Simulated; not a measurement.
**Charge transition levels of the H interstitial in AlAs, term by term**

Level of theory: DFT PBE, scalar-relativistic, plane waves, PAW. Settings: 420 eV cutoff, 2×2×2 k-mesh, Gaussian smearing of 0.01 eV, collinear spin in charge 0 alone.

Host crystal, relaxed:

```yaml
crystal:
  lattice:
    - [4.04165, 0.00000, 0.00000]
    - [-2.02083, 3.50017, 0.00000]
    - [0.00000, 0.00000, 6.64117]
  atoms:
    - { symbol: Al, position: [0.33333, 0.66667, 0.00070] }
    - { symbol: Al, position: [0.66667, 0.33333, 0.50070] }
    - { symbol: As, position: [0.33333, 0.66667, 0.37530] }
    - { symbol: As, position: [0.66667, 0.33333, 0.87530] }
```

The H interstitial was set at (0.000, 0.000, 0.179) of the host cell, in a supercell of 48 sites (1127 Å³), relaxed at fixed cell in each charge q. In charges +1, 0, -1 some atom moved by up to 1.8 Å, so the relaxed defect can differ in kind from the start: near the site, 3 Al at 2.62 Å, 3 As at 2.67 Å, 3 As at 3.08 Å became 3 As at 2.29 Å, 3 Al at 2.48 Å (charge +1); 3 Al at 2.24 Å, 3 As at 2.75 Å (charge 0); 3 Al at 2.06 Å (charge -1). The host's Kohn–Sham gap is 1.70 eV and its static dielectric constant 11.5 (mean). For each charge: the supercell's free energy over the neutral one with q electrons exchanged at the valence band top, F(q) − F(0) + qE_v; the image-charge term; and the term that aligns the potential far from the defect with the host's.

```csv
q,F(q) − F(0) + qE_v (eV),image charge (eV),alignment (eV)
+1,-0.282,0.171,-0.009
0,0.000,0.000,0.000
-1,-0.095,0.171,-0.042
```

Task: Add the terms and find the levels between neighbouring charges, ε(q/q′) = [A(q′) − A(q)]/(q − q′), with and without the two corrections.

Result: A(q): -0.121 eV for +1, 0.000 eV for 0, 0.033 eV for -1.
```
 level corrected (eV over E_v) uncorrected (eV)
(+1/0)                     0.12              0.28
(0/-1)                     0.03             -0.10
```

As a check, a point charge in a simple cubic cell of this volume has q²αe²/(2εL) = 0.171 q² eV (e² = 14.40 eV Å, α = 2.837, L = 10.41 Å); the shape of the real cell and the anisotropy of ε can change it somewhat. The term grows as q², so it pushes donor levels down and acceptor levels up.

Task: Which of these charges is lowest with the Fermi level at the valence band top, at mid-gap and at the conduction band bottom?

Result: The line A(q) + qE_F that lies lowest gives the charge: +1 at E_F = 0.00 eV, -1 at E_F = 0.85 eV, -1 at E_F = 1.70 eV. The level (+1/0) lies above (0/-1), so charge 0 is never the lowest: a negative-U pattern, with a direct (+1/-1) level at 0.08 eV. In charge 0 the cell has partly filled levels, from a carrier spread over the host's bands, a defect level that the small cell broadens into a band, or a degenerate defect level that the symmetric start can't split, so the levels beside it are doubtful. Charges beyond those computed could lie lower near the band edges.

Task: The neutral defect forms at 1.90 eV with atoms taken from and returned to the elements. What are the formation energies at those three Fermi levels, and what share of sites would hold the defect at 1200 K with E_F at mid-gap, if the host still stood at that temperature?

Result: E_f = E_f(0) + A(q) + qE_F = 1.77, 1.08, 0.23 eV. In the dilute limit the share is exp(−E_f/k_BT) = exp(−1.081/0.1034) = 2.9×10⁻⁵, leaving out degeneracy and vibrational entropy. This is the H-rich limit; a poorer supply of H, or a competing compound of it, raises E_f. The small cell and the narrow Kohn–Sham gap leave errors of tenths of an eV or more, which change the share by orders of magnitude.

The relaxed geometries follow the amphoteric chemistry of hydrogen: the nearest Al shell contracts from 2.48 to 2.24 to 2.06 Å as electrons are added. A hydride-like ion with a filled 1s shell is drawn to the electropositive Al, whereas a proton seeks the electron density around As.

The positive state, however, looks incompletely relaxed. Three As at 2.29 Å are much too distant for a normal As–H bond, while a proton in a III–V arsenide usually binds strongly to one As, at a bond centre or an antibonding site. The symmetric start probably kept it on the threefold axis. Breaking that symmetry should lower the energy of +1 and raise the (+1/-1) level, which is generally expected well inside the gap rather than beside the valence band. The image-charge terms cancel in this level, so they can't explain its low position.

The negative-U ordering is thus plausible chemically but not established here, and the preference for -1 at mid-gap holds only among the geometries computed.

Run times: 7 of the runs behind this needed 1.9 s to 8.8 min of wall time each (median 27 s), on 1 to 4 threads of Arm Neoverse V1 (where recorded). Among them: PBE single point (48 atoms), 27 s on 4 threads; PBE relaxation (3 runs, 49 atoms), 2.6 to 8.8 min each on 4 threads. Launch command of the longest: `dft run input.yaml --threads 4 --pin off --max-ram 10240MiB --backend cpu --events-out ev --progress --plain --runs-dir out`. This isn't a like-for-like benchmark. Some machines were shared, so the times are rough. The program was a development build.
